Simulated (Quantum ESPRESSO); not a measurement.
# CrN: relaxation of cell and atoms with PBEsol

CrN:

```xyz
2
Lattice="2.6718 0.0000 0.0000 -1.3359 2.3138 0.0000 0.0000 0.0000 2.5789" Properties=species:S:1:pos:R:3 pbc="T T T"
Cr    1.3359    0.7713    1.2895
N     0.0000    1.5426    0.0000
```

The cell comes from a database or a generator and needn't be the stable form of this composition.

| Property | Result |
| --- | --- |
| Program | Quantum ESPRESSO 7.5 |
| Task | relaxation of cell and atoms |
| Functional | PBEsol |
| Potentials or basis | GBRV 1.5 PBEsol |
| Cutoff | 707 eV |
| Density cutoff | 5633 eV |
| k mesh | 11 × 11 × 10 |
| Occupations | fermi-dirac, width 0.05 eV |
| Spin | collinear spin, ferromagnetic start |
| Starting moments | [3.0, 0.0] μB |
| Target pressure | 5 GPa |
| Mixing beta | 0.3 |
| Most SCF iterations | 120 |
| SCF threshold | 4e-10 Ry |
| Most ionic steps | 40 |
| Forc conv thr | 0.0004 Ry/bohr |
| Etot conv thr | 1e-05 Ry |
| Ion dynamics | bfgs |
| Cell dynamics | bfgs |
| Press conv thr | 0.3 kbar |

The relaxed volume is 7.70 Å³/atom and the relaxed cell is a = 2.635 Å, b = 2.635 Å, c = 2.562 Å, α = 90.00°, β = 90.00°, γ = 120.00°. The space group after relaxing (to 0.05 Å) is P-6m2 (No. 187) and the energy change on relaxing (the enthalpy is what falls) is -2.9 meV/atom. The ionic steps are 5. The pressure after relaxing is 5.0 GPa, the band gap on the k mesh is none (metal or under the smearing width) and the net moment is 0.00 μB per cell. The absolute moment is 0.00 μB per cell. The valence electrons inside the program's atomic spheres are Cr 10.96; N 4.32.

Step by step:
```tsv
step	energy change (eV)	largest force (eV/Å)	pressure (GPa)	volume (Å³)
1	0.0000	0.0000	-7.79	15.94
2	0.0307	0.0000	19.34	14.93
3	-0.0065	0.0000	4.23	15.43
4	-0.0059	0.0000	4.93	15.41
5	-0.0058	0.0000	5.02	15.41
```

Final structure:
```yaml
crystal:
  lattice:
    - [2.63536, 0.00000, 0.00000]
    - [-1.31768, 2.28229, 0.00000]
    - [0.00000, 0.00000, 2.56157]
  atoms:
    - { symbol: Cr, position: [0.66667, 0.33333, 0.50000] }
    - { symbol: N, position: [0.33333, 0.66667, 0.00000] }
```

Levels at points of the mesh, in eV from the Fermi level:
Spin up:
```
            k point  band 8  band 9  band 10  band 11  band 12  band 13
 (0.00, 0.00, 0.00)   -4.34   -2.70     0.32     0.32     2.46     2.46
(0.00, 0.00, -0.50)   -3.87   -1.56    -1.56     0.76     1.86     1.86
```
Spin down:
```csv
k point,band 6,band 7,band 8,band 9,band 10,band 11,band 12,band 13,band 14,band 15
"(0.00, 0.00, 0.00)",-4.77,-4.77,-4.34,-2.70,0.32,0.32,2.46,2.46,6.33,15.58
"(0.00, 0.00, -0.50)",-9.88,-3.87,-3.87,-1.56,-1.56,0.76,1.86,1.86,10.78,11.65
```

It took 110 s on 2 MPI ranks on Intel(R) Xeon(R) Processor @ 2.70GHz, with other jobs on the host, peak memory 0.2 GiB a rank.

Caveat: the starting moments collapsed, and a magnetic state may lie lower. With open d or f shells a metallic result of PBEsol can be an artefact of self-interaction; +U or a hybrid may open a gap.
